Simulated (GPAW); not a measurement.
Crystal: W.

```
CELL_PARAMETERS angstrom
-1.58234 1.58234 1.58234
1.58234 -1.58234 1.58234
1.58234 1.58234 -1.58234
ATOMIC_POSITIONS crystal
W 0.00000 0.00000 0.00000
```

- Program: GPAW 26.7.0
- Task: relaxation of cell and atoms
- Functional: PBEsol
- Dispersion: D4
- Potentials or basis: PAW data sets generated in the run's folder for this functional
- Cutoff: 600 eV
- Basis: pw
- k mesh: 12 × 12 × 12
- Occupations: fermi-dirac, width 0.05 eV
- Spin: no spin polarisation

At the start: pressure -7.2 GPa; volume 15.85 Å³/atom.

Problem. How do energy, volume and symmetry change on relaxing?

Solution. Over 3 steps the energy falls by 7.9 meV/atom and the volume is 15.49 Å³/atom (-2.3 %); space group Im-3m (No. 229, to 0.05 Å).

The path:
```tsv
step	energy change (eV)	largest force (eV/Å)	pressure (GPa)	volume (Å³)
1	0.0000	0.0000	-7.15	15.85
2	-0.0070	0.0000	2.45	15.37
3	-0.0079	0.0000	-0.05	15.49
```

Final structure:
```
W
1.0
    -1.57038    1.57038    1.57038
     1.57038   -1.57038    1.57038
     1.57038    1.57038   -1.57038
W
1
Direct
  0.00000 0.00000 0.00000
```

Caveat: the real-space grid changes only in steps as the cell moves; pairwise dispersion overbinds metals, which lowers pressure and volume.

A run of the PBEsol+D4 cell relaxation behind this took 27 s of wall time on one thread of Arm Neoverse V2. The host was shared, so the time is rough.
